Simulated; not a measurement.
This script for the levels without and with spin-orbit coupling of SrO, space group P6_3mc with the DFT code, driven from Python holds a mistake.

Script `soc_sro.py`:
```python
# -*- coding: utf-8 -*-
"""Levels of SrO without and with spin-orbit coupling."""

import dft as az

structure = (
    az.Lattice.from_parameters(4.275466, 4.275466, 5.155595, alpha=90.0, beta=90.0, gamma=120.0)
    .atom("Sr", (1 / 3, 2 / 3, 0.938128))
    .atom("Sr", (2 / 3, 1 / 3, 0.438128))
    .atom("O", (1 / 3, 2 / 3, 0.436872))
    .atom("O", (2 / 3, 1 / 3, 0.936872))
)

setup = (
    structure.calculation()
    .functional(az.Functional.PBESOL)
    .basis(18 * az.Ha)
    .kpoints(mesh=(6, 6, 4))
    .occupations("fixed")
    .spin("collinear", total=20, lock="hard")
    .scf(max_iterations=70)
    .band_table()
)
for label, variant in (("scalar-relativistic", setup), ("spin-orbit", setup.spin(soc=True))):
    data = variant.run(threads=1, backend="cpu").report
    zero = data["band_edges_ev"][0] if data.get("band_edges_ev") else data["fermi_energy_ev"]
    near = [round(e - zero, 3) for e in data["eigenvalues_ev"][0] if abs(e - zero) < 3]
    print(label)
    print("  band edges (eV):", [round(e, 3) for e in data.get("band_edges_ev") or []] or "none reported")
    print("  levels at k =", data["kpoints_frac"][0], "within 3 eV of the zero:", near)
```

Output of `python soc_sro.py`:
```text
RunWarning: iter 1: σ=0 fill of 26 bands saw a band overlap (occupied 14.3609 eV > unoccupied 13.4510 eV) — on an unconverged iterate often a transient of an unconverged empty band; one that stands at the close is told there (band_overlap_at_count); if the run fails to converge, the spectrum is likely genuinely [...]
RunWarning: a fill by count may have filled part of one level: at k-index 19 in the ↓ solve channel the highest filled band, -7.630541 eV, and the lowest empty band, -7.630541 eV, stand 4.619e-14 eV apart, within the solve's uncertainty, 3.162e-4 eV. If they are one level, whatever splits it, however little, can move [...]
RunWarning: the bands overlap at the fill by count (26 filled at each k-point of a channel): the highest filled level, 13.210287 eV at k-index 18 in the ↑ solve channel, stands 0.3718 eV over the lowest empty one, 12.838496 eV at k-index 0 in the ↑ solve channel, so that a fill of the lowest levels lies lower and no [...]
scalar-relativistic
  band edges (eV): none reported
  levels at k = [0.0, 0.0, 0.0] within 3 eV of the zero: []
spin-orbit
  band edges (eV): [5.819, 8.343]
  levels at k = [0.0, 0.0, 0.0] within 3 eV of the zero: [-1.048, -1.048, -1.032, -1.032, -0.901, -0.901, -0.845, -0.845, -0.315, -0.315, -0.0, 0.0, 2.524, 2.524]
```
(Warnings from the package without file and line, shortened.)

No error stopped it. What is wrong with the input all the same?

The fault: an unphysical total moment is held. The change:

```diff
--- before
+++ after
@@ -19,3 +19,2 @@
     .occupations("fixed")
-    .spin("collinear", total=20, lock="hard")
     .scf(max_iterations=70)
```

With that change:

```console
$ python soc_sro.py
scalar-relativistic
  band edges (eV): [5.82, 8.343]
  levels at k = [0.0, 0.0, 0.0] within 3 eV of the zero: [-1.04, -1.04, -0.871, -0.871, -0.317, 0.0, 2.524]
spin-orbit
  band edges (eV): [5.819, 8.343]
  levels at k = [0.0, 0.0, 0.0] within 3 eV of the zero: [-1.048, -1.048, -1.032, -1.032, -0.901, -0.901, -0.845, -0.845, -0.315, -0.315, -0.0, 0.0, 2.524, 2.524]
```

What to keep in mind:
- Within a few hundredths of an angstrom the cell has the higher group P6_3/mmc; the lower one is a small distortion.
- The structure comes from a database of computed cells and needn't be a stable or known phase.
- Levels are Kohn-Sham eigenvalues on this mesh.
- With spin-orbit coupling each level holds one electron and, with inversion or at time-reversal points, comes in pairs; a window in energy can cut a split set.
- Finished in 29 s on 1 thread of Arm Neoverse V1, on a shared host, peak memory 0.56 GiB.
